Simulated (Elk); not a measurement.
**Doping TiS through the nuclear charge of Ti**

In a virtual crystal each site holds one averaged atom with a fractional nuclear charge, a model of a random alloy or of doping without local disorder.

The cell is held:

```
cell (Å)
  3.2672 0.0000 0.0000
  -1.6336 2.8295 0.0000
  0.0000 0.0000 3.2171
atom  nuclear charge  fractional position
  1  22.00  0.6667 0.3333 0.0000
  2  16.00  0.0000 0.0000 0.5000
```

The cell is Materials Project entry mp-1018028, used as a structure alone.

Level of theory: DFT with PBE, scalar-relativistic, in Elk 11.2.3 (with local patches); a Γ-centred 11×11×10 k mesh, Fermi–Dirac smearing of 0.054 eV, R·Kmax = 7.5, lmax = 8, sphere radii Ti 2.32, S 2.12 bohr, no spin polarisation. all-electron APW+lo with Dirac cores.

Elk's basis wasn't converged run by run.

Atom 1 changes charge, and the electrons follow. A fractional atom takes the basis of the next heavier element. The S 2p3/2 level counts as depth below the Fermi level (valence top where gapped). N(EF) comes from the interpolated density of states, gaps from the mesh and a band path.

```tsv
charges	gap (eV)	N(EF), interpolated DOS (states/eV/atom)	sphere electrons − Z, atom 1	interstitial electrons	S 2p3/2 (eV)
22.00 (Ti)	0.00	0.19	-1.748	3.312	151.11
22.10 (Ti–V)	0.00	0.29	?	3.311	151.31
22.20 (Ti–V)	0.00	0.46	-1.729	3.309	151.41
22.30 (Ti–V)	0.00	0.60	-1.719	3.306	151.46
22.40 (Ti–V)	0.00	0.71	-1.708	3.302	151.49
host + 0.40 e on a uniform background	0.00	0.62	-1.583	3.464	151.94
```

Problem. Fill in "sphere electrons − Z, atom 1" for the row "22.10 (Ti–V)".

Solution. -1.739.

Problem. Test the rigid-band picture on the row 22.10 (Ti–V).

Solution. It adds 0.10 electrons a cell. With a mean N(EF) of 0.48 states/eV a cell, rigid bands would move the Fermi level by +0.21 eV. The S 2p3/2 level deepens by +0.20 eV. The two needn't agree, since the added charge also shifts the potential at the watched atom.

Run times: 6 timed runs behind this (inputs of 2 atoms) took 34 to 36 s of wall time each (median 36 s), on one thread of Arm Neoverse V2. Launch command: `OMP_NUM_THREADS=1 elk`. The machines were shared with other jobs, which can slow a run.
